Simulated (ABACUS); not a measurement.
Crystal: BiTeBr.

```
CELL_PARAMETERS angstrom
4.30963 0.00000 0.00000
-2.15481 3.73224 0.00000
0.00000 0.00000 6.80777
ATOMIC_POSITIONS crystal
Bi 0.00000 0.00000 0.00615
Te 0.33333 0.66667 0.26093
Br 0.66667 0.33333 0.73292
```

The cell is a database's computed one.

```yaml
Program: ABACUS 3.10.1
Task: single point
Functional: PBEsol
Potentials_or_basis: PseudoDojo NC SR 0.4.1 PBEsol standard
Cutoff: 1129 eV
Density_cutoff: 4517 eV
Basis: plane waves
k_mesh: 7 × 7 × 4
Occupations: fermi-dirac, width 0.05 eV
Spin: no spin polarisation
```

On this cell: pressure -1.0 GPa; largest force 0.114 eV/Å; band gap on the k mesh 1.22 eV, direct.

The same run follows on a disturbed copy (atoms moved at random, drawn with an rms of 0.05 Å):

```
CELL_PARAMETERS angstrom
4.30963 0.00000 0.00000
-2.15481 3.73224 0.00000
0.00000 0.00000 6.80777
ATOMIC_POSITIONS crystal
Bi 0.99564 0.99766 0.00687
Te 0.33599 0.66827 0.26218
Br 0.66675 0.33801 0.72254
```

Problem. What does the disturbed cell give?

Solution. The energy moves by +5.9 meV/atom; pressure -1.5 GPa; largest force 0.315 eV/Å; band gap on the k mesh 1.18 eV, direct.

Forces in eV/Å, atoms in the order of the input:
```
Bi   0.066  0.045 -0.217
Te  -0.084 -0.031 -0.097
Br   0.018 -0.013  0.314
```

Stress tensor (GPa, compression positive):
```
-1.43  0.12 -0.26
 0.12 -1.46 -0.05
-0.26 -0.05 -1.73
```

Caveats: spin-orbit coupling is left out, which as a rule narrows the gap of such compounds by several tenths of an eV; an odd mesh through Γ misses points on the zone boundary, where band edges often lie; this functional lacks dispersion, which binds the layers, so the pressure and a relaxed spacing across them are unreliable (some runs).

Of two timed runs behind this (PBEsol single point; inputs of 3 atoms), the shorter took 18 s of wall time and the longer 56 s, on 4 MPI ranks of Intel Xeon 6975P-C (Granite Rapids). Launch command: `OMP_NUM_THREADS=1 mpirun -np 4 abacus > log`. The hosts were shared with other jobs.
